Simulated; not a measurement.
A relaxation computed with an electronic-structure code, from input to last step.

```yaml
crystal:
  lattice:
    - [-4.7996152817, -2.771059175, -5.3056159552]
    - [4.7996152817, 2.771059175, -5.3056159552]
    - [3.1997435212, -5.5421183498, 5.3056159552]
  atoms:
    - { symbol: B, position: [0.208143776, 0.0414771093, 0.75] }
    - { symbol: B, position: [0.458143776, 0.2914771093, 0.25] }
    - { symbol: B, position: [0.333143776, 0.6664771093, 0.5] }
    - { symbol: B, position: [0.833143776, 0.1664771093, 0.5] }
    - { symbol: B, position: [0.083143776, 0.4164771093, 1.0] }
    - { symbol: B, position: [0.583143776, 0.9164771093, 1.0] }
    - { symbol: B, position: [0.708143776, 0.5414771093, 0.75] }
    - { symbol: B, position: [0.958143776, 0.7914771093, 0.25] }
    - { symbol: B, position: [0.4164771093, 0.083143776, 0.5] }
    - { symbol: B, position: [0.6664771093, 0.333143776, 0.0] }
    - { symbol: B, position: [0.5414771093, 0.708143776, 0.25] }
    - { symbol: B, position: [0.0414771093, 0.208143776, 0.25] }
    - { symbol: B, position: [0.2914771093, 0.458143776, 0.75] }
    - { symbol: B, position: [0.7914771093, 0.958143776, 0.75] }
    - { symbol: B, position: [0.9164771093, 0.583143776, 0.5] }
    - { symbol: B, position: [0.1664771093, 0.833143776, 0.0] }
    - { symbol: P, position: [0.0210228907, 0.854356224, 0.75] }
    - { symbol: P, position: [0.2710228907, 0.104356224, 0.25] }
    - { symbol: P, position: [0.1460228907, 0.479356224, 0.5] }
    - { symbol: P, position: [0.6460228907, 0.979356224, 0.5] }
    - { symbol: P, position: [0.8960228907, 0.229356224, 1.0] }
    - { symbol: P, position: [0.3960228907, 0.729356224, 1.0] }
    - { symbol: P, position: [0.5210228907, 0.354356224, 0.75] }
    - { symbol: P, position: [0.7710228907, 0.604356224, 0.25] }
    - { symbol: P, position: [0.229356224, 0.8960228907, 0.5] }
    - { symbol: P, position: [0.479356224, 0.1460228907, 0.0] }
    - { symbol: P, position: [0.354356224, 0.5210228907, 0.25] }
    - { symbol: P, position: [0.854356224, 0.0210228907, 0.25] }
    - { symbol: P, position: [0.104356224, 0.2710228907, 0.75] }
    - { symbol: P, position: [0.604356224, 0.7710228907, 0.75] }
    - { symbol: P, position: [0.729356224, 0.3960228907, 0.5] }
    - { symbol: P, position: [0.979356224, 0.6460228907, 0.0] }
    - { symbol: H, position: [0.9040305304, 0.9191628863, -0.0113372186] }
total_charge: -1
basis:
  ecutwfc: 420
  xc_grid: 2
kpoints:
  mp_grid: { grid: [2, 2, 2], shift: [0.5, 0.5, 0.5] }
hamiltonian:
  xc: pbe
scf:
  occupations: { method: gaussian, width: 0.02 }
output:
  forces: true
  stress: false
  eigenvalues: true
  write_density: true
  write_potential: true
  elf: true
  volumetric_format: npy
relax:
  adjacent_minimum: "off"
  f_tol: 0.02
  max_steps: 60
```

```bash
dft run input.yaml --threads 4 --pin off --max-ram 8192MiB --backend cpu --events-out ev --progress --plain --runs-dir out
```

Level of theory: DFT PBE, scalar-relativistic, plane waves, PAW.

The cell holds a point defect: H interstitial, charge −1.

Of 5 frames 5 are shown, positions in Å and forces in eV/Å; the SCF threshold varies from step to step.

```xyz
33
Lattice="-4.7996 -2.7711 -5.3056 4.7996 2.7711 -5.3056 3.1997 -5.5421 5.3056" Properties=species:S:1:pos:R:3:forces:R:3 pbc="T T T" step=1 free_energy_over_end_meV_per_atom=6.56
B     1.5999   -4.6184    2.6548   -0.0879    0.0528   -0.0439
B     0.0000   -1.8474   -2.6508    0.0041   -0.0879   -0.0389
B     3.1997   -1.8474   -2.6508    0.0457    0.1438    0.2289
B    -1.5999   -4.6184   -2.6508    0.0890    0.0170    0.1631
B     4.7996   -4.6184    2.6548   -0.0625   -0.0466    0.1040
B     4.7996   -4.6184   -2.6508    0.0659    0.0474    0.1089
B     1.5999   -4.6184   -2.6508   -0.1411    0.1060    0.0977
B     0.0000   -1.8474   -7.9564    0.0146   -0.1366    0.0707
B     0.0000   -3.6947    0.0020   -0.0065   -0.0203   -0.0149
B    -1.5999   -0.9237   -5.3036    0.1193    0.0684   -0.0232
B     1.5999   -0.9237   -5.3036   -0.0065    0.0299   -0.0071
B     1.5999   -0.9237    0.0020   -0.2207    0.1659    0.3214
B     3.1997   -3.6947    0.0020    0.0205   -0.0176   -0.0031
B     3.1997   -3.6947   -5.3036    0.0268   -0.3507    0.4042
B     0.0000   -3.6947   -5.3036   -0.0344    0.0108   -0.0171
B     3.1997    1.8474   -5.3036    0.2173    0.1385    0.3062
P     6.3995   -1.8474   -0.6652   -0.1096    0.0768   -0.0287
P     0.0000   -1.8474   -0.6652    0.0133   -0.0821    0.0088
P     3.1997   -1.8474   -0.6652    0.1855   -0.0398   -0.2365
P     3.1997   -1.8474   -5.9708    0.0413    0.2889   -0.2823
P     0.0000   -7.3895   -0.6652    0.0275    0.0148   -0.0935
P     4.7996   -4.6184   -0.6652   -0.1730   -0.1048   -0.1475
P     1.5999   -4.6184   -0.6652   -0.0492    0.0351    0.0022
P     0.0000   -1.8474   -5.9708    0.0107   -0.0573    0.0025
P     4.7996   -0.9237   -3.3180   -0.0452   -0.0516    0.0374
P    -1.5999   -0.9237   -3.3180    0.0674    0.0427    0.0123
P     1.5999   -0.9237   -3.3180    0.0479    0.0435    0.0416
P    -3.1997   -3.6947   -3.3180   -0.5014    0.3669   -0.5467
P     3.1997   -3.6947    1.9876    0.0647    0.0024    0.0355
P     3.1997   -3.6947   -3.3180    0.0438   -0.6482   -0.6400
P     0.0000   -3.6947   -3.3180   -0.0631   -0.0092    0.0347
P    -1.5999   -0.9237   -8.6236    0.5021    0.3187   -0.5267
H     0.0364    0.1048   -9.7333   -0.1065   -0.3177    0.6700
33
Lattice="-4.7996 -2.7711 -5.3056 4.7996 2.7711 -5.3056 3.1997 -5.5421 5.3056" Properties=species:S:1:pos:R:3:forces:R:3 pbc="T T T" step=2 free_energy_over_end_meV_per_atom=1.39
B     1.6008   -4.6100    2.6476   -0.0032   -0.0151   -0.0251
B     0.0063   -1.8464   -2.6566   -0.0242    0.0032   -0.0311
B     3.2006   -1.8647   -2.6553    0.0372    0.1832    0.0758
B    -1.6173   -4.6061   -2.6580    0.1794   -0.0615    0.0930
B     4.8171   -4.6075    2.6459   -0.1923   -0.1007    0.1115
B     4.8091   -4.6106   -2.6517    0.0366    0.0177    0.1005
B     1.5892   -4.6091   -2.6497   -0.0980    0.0503    0.0943
B     0.0006   -1.8548   -7.9581   -0.0027   -0.1125    0.0976
B    -0.0049   -3.6971   -0.0013    0.0312   -0.0296    0.0178
B    -1.5896   -0.9165   -5.3079    0.0336    0.0245    0.0217
B     1.6037   -0.9216   -5.3052   -0.0004   -0.0116   -0.0026
B     1.5919   -0.9145   -0.0041    0.0301   -0.0177    0.1458
B     3.2025   -3.6913    0.0008   -0.0070    0.0042   -0.0005
B     3.2019   -3.7110   -5.3060   -0.0011    0.0977    0.1028
B    -0.0062   -3.6932   -5.3068   -0.0050    0.0367    0.0133
B     3.2083    1.8551   -5.3089   -0.0194   -0.0102    0.1723
P     6.3924   -1.8417   -0.6726    0.0380   -0.0267    0.0225
P     0.0008   -1.8512   -0.6708   -0.0081    0.0300    0.0071
P     3.1977   -1.8459   -0.6747    0.0843   -0.0447   -0.1165
P     3.1983   -1.8498   -5.9817    0.0095    0.1032   -0.1053
P     0.0103   -7.3834   -0.6751   -0.0746   -0.0397   -0.0333
P     4.8007   -4.6168   -0.6690   -0.0522   -0.0317   -0.1126
P     1.5995   -4.6111   -0.6656   -0.0276    0.0046   -0.0466
P     0.0052   -1.8478   -5.9733   -0.0170   -0.0181   -0.0346
P     4.7932   -0.9301   -3.3213   -0.0051    0.0184    0.0284
P    -1.5902   -0.9161   -3.3217    0.0115    0.0119    0.0205
P     1.6094   -0.9192   -3.3177    0.0138    0.0054    0.0017
P    -3.2224   -3.6770   -3.3374   -0.3553    0.1863   -0.2997
P     3.2074   -3.6875    1.9879    0.0053    0.0198   -0.0033
P     3.2003   -3.7215   -3.3363   -0.0054   -0.4010   -0.3054
P    -0.0115   -3.6923   -3.3213    0.0180   -0.0115    0.0365
P    -1.5767   -0.9061   -8.6415    0.3688    0.2055   -0.3113
H     0.0038    0.0277   -9.5561    0.0007   -0.0714    0.2667
33
Lattice="-4.7996 -2.7711 -5.3056 4.7996 2.7711 -5.3056 3.1997 -5.5421 5.3056" Properties=species:S:1:pos:R:3:forces:R:3 pbc="T T T" step=3 free_energy_over_end_meV_per_atom=0.09
B     1.6055   -4.6094    2.6463   -0.0062   -0.0137   -0.0176
B     0.0069   -1.8419   -2.6598   -0.0053   -0.0012   -0.0148
B     3.2043   -1.8710   -2.6663   -0.0062    0.0728   -0.0017
B    -1.6205   -4.5976   -2.6663    0.0832   -0.0595    0.0131
B     4.8178   -4.6044    2.6439   -0.0827   -0.0513   -0.0003
B     4.8105   -4.6099   -2.6519    0.0510    0.0316    0.0471
B     1.5801   -4.6043   -2.6451   -0.0282    0.0181    0.0293
B    -0.0002   -1.8667   -7.9509   -0.0009   -0.0548    0.0499
B    -0.0024   -3.6940   -0.0012    0.0092   -0.0050    0.0047
B    -1.5931   -0.9163   -5.3075    0.0060    0.0000    0.0056
B     1.6011   -0.9205   -5.3088    0.0078    0.0019    0.0008
B     1.5984   -0.9184   -0.0090    0.0514   -0.0251   -0.0478
B     3.2015   -3.6916   -0.0038   -0.0004    0.0104    0.0008
B     3.2017   -3.6965   -5.3133    0.0006    0.0808   -0.0798
B    -0.0034   -3.6933   -5.3070    0.0005    0.0161    0.0092
B     3.2065    1.8538   -5.3067   -0.0600   -0.0344   -0.0369
P     6.3976   -1.8422   -0.6719    0.0131    0.0168   -0.0126
P     0.0013   -1.8476   -0.6723    0.0225    0.0063   -0.0084
P     3.2074   -1.8502   -0.6891   -0.0687    0.0092    0.0423
P     3.1994   -1.8343   -5.9946   -0.0315   -0.1072    0.0513
P     0.0035   -7.3849   -0.6784    0.0207    0.0099   -0.0340
P     4.7969   -4.6182   -0.6764    0.0278    0.0275    0.0203
P     1.5964   -4.6108   -0.6668    0.0002    0.0137   -0.0399
P     0.0017   -1.8496   -5.9717    0.0187   -0.0163   -0.0509
P     4.7961   -0.9340   -3.3217   -0.0457    0.0192    0.0116
P    -1.5899   -0.9141   -3.3214    0.0034   -0.0048   -0.0088
P     1.6127   -0.9169   -3.3206    0.0119    0.0236    0.0099
P    -3.2466   -3.6685   -3.3547   -0.0502    0.0542    0.0128
P     3.2094   -3.6819    1.9845    0.0282   -0.0035    0.0177
P     3.1972   -3.7458   -3.3556    0.0149   -0.0398    0.0587
P    -0.0130   -3.6877   -3.3216   -0.0165   -0.0498    0.0032
P    -1.5543   -0.8944   -8.6533    0.0372    0.0173    0.0116
H     0.0018   -0.0062   -9.4301   -0.0057    0.0372   -0.0465
33
Lattice="-4.7996 -2.7711 -5.3056 4.7996 2.7711 -5.3056 3.1997 -5.5421 5.3056" Properties=species:S:1:pos:R:3:forces:R:3 pbc="T T T" step=4 free_energy_over_end_meV_per_atom=0.01
B     1.6031   -4.6103    2.6437    0.0091   -0.0031    0.0020
B     0.0068   -1.8451   -2.6620   -0.0001    0.0092    0.0030
B     3.2019   -1.8669   -2.6634   -0.0002    0.0096   -0.0094
B    -1.6192   -4.6026   -2.6635    0.0135   -0.0053   -0.0087
B     4.8146   -4.6071    2.6419   -0.0179   -0.0088   -0.0006
B     4.8154   -4.6060   -2.6463   -0.0060   -0.0065   -0.0097
B     1.5796   -4.6036   -2.6437    0.0033    0.0012    0.0007
B     0.0003   -1.8688   -7.9489    0.0046    0.0047   -0.0038
B    -0.0033   -3.6951   -0.0011    0.0025   -0.0001    0.0055
B    -1.5902   -0.9159   -5.3100   -0.0085   -0.0040    0.0021
B     1.6021   -0.9211   -5.3085    0.0023   -0.0033    0.0001
B     1.5988   -0.9165   -0.0095    0.0216   -0.0154   -0.0092
B     3.2006   -3.6903   -0.0027    0.0002    0.0016   -0.0012
B     3.2033   -3.6965   -5.3141   -0.0031    0.0356   -0.0163
B    -0.0037   -3.6938   -5.3065    0.0001    0.0015    0.0043
B     3.2060    1.8534   -5.3081   -0.0178   -0.0104   -0.0098
P     6.3982   -1.8414   -0.6738   -0.0057   -0.0133    0.0047
P     0.0025   -1.8479   -0.6738   -0.0128   -0.0014    0.0000
P     3.2038   -1.8487   -0.6858   -0.0023    0.0050    0.0038
P     3.1982   -1.8401   -5.9913    0.0045    0.0018    0.0004
P     0.0059   -7.3837   -0.6819    0.0013   -0.0013    0.0015
P     4.7976   -4.6167   -0.6726    0.0210    0.0066   -0.0089
P     1.5965   -4.6095   -0.6681    0.0033   -0.0086    0.0051
P     0.0043   -1.8514   -5.9735   -0.0093    0.0113    0.0034
P     4.7923   -0.9333   -3.3213    0.0105    0.0009   -0.0025
P    -1.5875   -0.9143   -3.3238   -0.0132   -0.0049    0.0078
P     1.6114   -0.9171   -3.3209    0.0074   -0.0100    0.0054
P    -3.2487   -3.6638   -3.3530    0.0081   -0.0221    0.0081
P     3.2088   -3.6841    1.9850   -0.0068    0.0162    0.0016
P     3.1996   -3.7464   -3.3521   -0.0125    0.0053    0.0040
P    -0.0145   -3.6928   -3.3212    0.0049    0.0084    0.0005
P    -1.5519   -0.8936   -8.6536   -0.0153   -0.0058    0.0093
H    -0.0003    0.0020   -9.4388    0.0131    0.0057    0.0067
33
Lattice="-4.7996 -2.7711 -5.3056 4.7996 2.7711 -5.3056 3.1997 -5.5421 5.3056" Properties=species:S:1:pos:R:3:forces:R:3 pbc="T T T" step=5 free_energy_over_end_meV_per_atom=0.00
B     1.6036   -4.6108    2.6440   -0.0038    0.0017    0.0022
B     0.0064   -1.8444   -2.6616   -0.0007   -0.0033    0.0017
B     3.2022   -1.8663   -2.6643    0.0009    0.0011    0.0049
B    -1.6171   -4.6032   -2.6643   -0.0016    0.0031    0.0048
B     4.8121   -4.6086    2.6417    0.0025    0.0011    0.0059
B     4.8153   -4.6070   -2.6476   -0.0100   -0.0032    0.0061
B     1.5792   -4.6038   -2.6436    0.0038   -0.0043    0.0020
B     0.0004   -1.8691   -7.9489   -0.0049    0.0092   -0.0023
B    -0.0026   -3.6948   -0.0007    0.0015    0.0000    0.0030
B    -1.5916   -0.9162   -5.3096    0.0035    0.0016    0.0001
B     1.6021   -0.9209   -5.3088    0.0003    0.0017    0.0002
B     1.6006   -0.9180   -0.0106   -0.0094    0.0042    0.0116
B     3.2011   -3.6902   -0.0032    0.0016   -0.0014   -0.0003
B     3.2026   -3.6930   -5.3163    0.0013   -0.0125    0.0143
B    -0.0036   -3.6931   -5.3062    0.0008    0.0006    0.0018
B     3.2047    1.8530   -5.3084    0.0054    0.0011    0.0107
P     6.3978   -1.8415   -0.6733    0.0029    0.0000   -0.0031
P     0.0021   -1.8478   -0.6733    0.0002    0.0022   -0.0038
P     3.2044   -1.8485   -0.6863    0.0027   -0.0013   -0.0039
P     3.1988   -1.8389   -5.9919    0.0012    0.0039   -0.0050
P     0.0050   -7.3839   -0.6818   -0.0068   -0.0026   -0.0025
P     4.7985   -4.6165   -0.6736   -0.0003    0.0000   -0.0049
P     1.5969   -4.6100   -0.6679   -0.0048    0.0017    0.0004
P     0.0035   -1.8503   -5.9734    0.0001   -0.0045    0.0008
P     4.7932   -0.9334   -3.3210   -0.0006   -0.0015   -0.0050
P    -1.5888   -0.9149   -3.3233    0.0076    0.0041   -0.0035
P     1.6115   -0.9179   -3.3209   -0.0011   -0.0003   -0.0014
P    -3.2473   -3.6659   -3.3530   -0.0097    0.0080   -0.0071
P     3.2083   -3.6837    1.9846    0.0007   -0.0028   -0.0011
P     3.1987   -3.7464   -3.3529    0.0044   -0.0146   -0.0100
P    -0.0137   -3.6919   -3.3210   -0.0011    0.0011   -0.0040
P    -1.5547   -0.8952   -8.6525    0.0125    0.0050   -0.0035
H     0.0027    0.0037   -9.4335    0.0011    0.0013   -0.0091
```

Time: 34 s on 4 threads of Arm Neoverse V1, with other jobs on the host, peak memory 0.97 GiB.